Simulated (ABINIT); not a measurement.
**TaN in ABINIT: the effect of target pressure**

The system is TaN.

```
Ta N
1.0
     0.00000    2.21132    2.21132
     2.21132    0.00000    2.21132
     2.21132    2.21132    0.00000
Ta N
1 1
Direct
  0.50000 0.50000 0.50000
  0.00000 0.00000 0.00000
```

The cell comes from a database or a generator and needn't be the stable form of this composition.

Alike in all runs:

| Item | Value |
| --- | --- |
| Program | ABINIT 10.8.3 (patched build) |
| Task | relaxation of cell and atoms |
| Functional | PBE |
| Potentials or basis | JTH PAW PBE v2.0 |
| Cutoff | 707 eV |
| k mesh | 10 × 10 × 10 |
| Occupations | fermi-dirac, width 0.05 eV |
| Spin | no spin polarisation |

Each run relaxes the cell or the atoms first.

| target pressure | relaxed volume (Å³/atom) |
| --- | --- |
| 0 GPa | 10.77 |
| 5 GPa | 10.61 |
| 10 GPa | ? |
| 20 GPa | 10.21 |
| 30 GPa | 9.98 |

What does the run with target pressure 10 GPa give?

Relaxed volume 10.47 Å³/atom.

Worked out: In Murnaghan's law V^(-B') rises as a straight line in P. The other rows fit best with B' = 4.6, V0 = 10.77 Å³/atom and B0 = 330 GPa, which gives 10.47 Å³/atom at 10 GPa, against the run's 10.47.

Cost: 5 timed runs behind this (PBE cell relaxation; inputs of 2 atoms) needed 59 to 91 s of wall time each (median 74 s), on one thread of Arm Neoverse V2. Launch command: `abinit run.abi > log 2>&1`. The hosts were shared, so the times are rough.
